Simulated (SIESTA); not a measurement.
Crystal: TiS.

```
Ti S
1.0
     3.26717    0.00000    0.00000
    -1.63359    2.82945    0.00000
     0.00000    0.00000    3.21706
Ti S
1 1
Direct
  0.66667 0.33333 0.00000
  0.00000 0.00000 0.50000
```

The cell comes from a database or a generator and needn't be the stable form of this composition.

- Program: SIESTA 5.4.2
- Task: relaxation of cell and atoms
- Functional: APBE
- Potentials or basis: PseudoDojo 0.4 standard (PBE files)
- Basis: SZ (energy shift 0.01 Ry)
- Grid cutoff: 1200 Ry
- Energy shift: 0.01 Ry
- k mesh: 7 × 7 × 6
- Occupations: fermi-dirac, width 0.05 eV
- Spin: no spin polarisation
- Hubbard terms: Ti d U = 4 eV

At the start: pressure 14.9 GPa; volume 14.87 Å³/atom.

Task: Where does the relaxation end?

Result: Over 9 steps the energy falls by 65.2 meV/atom and the volume is 16.39 Å³/atom (+10.2 %); space group P-6m2 (No. 187, to 0.05 Å).

Step by step:
```csv
step,energy change (eV),largest force (eV/Å),pressure (GPa),volume (Å³)
1,0.0000,0.0000,14.90,29.74
2,-0.0712,0.0001,9.46,30.63
3,-0.1285,0.0000,0.92,32.39
4,-0.1293,0.0001,0.19,32.59
5,-0.1294,0.0000,0.00,32.65
6,-0.1298,0.0001,-0.16,32.73
7,-0.1302,0.0001,-0.45,32.92
8,-0.1303,0.0001,-0.24,32.84
9,-0.1304,0.0001,0.02,32.78
```

Final structure:
```
Ti S
1.0
     3.37294   -0.00005    0.00000
    -1.68651    2.92103    0.00000
     0.00000    0.00000    3.32669
Ti S
1 1
Direct
  0.66667 0.33333 0.00000
  0.00000 0.00000 0.50000
```

Caveat: the basis has no polarisation orbitals; the potentials were made for another functional, which shifts forces and pressure; the basis of atomic orbitals isn't converged, which shifts pressures, moduli and gaps; U without spin polarisation on a metal has little footing.

Time and hardware: the APBE+U cell relaxation behind this (2 atoms in its input) needed 4 min of wall time on one thread of Arm Neoverse V1. The host was shared, so the time is rough.
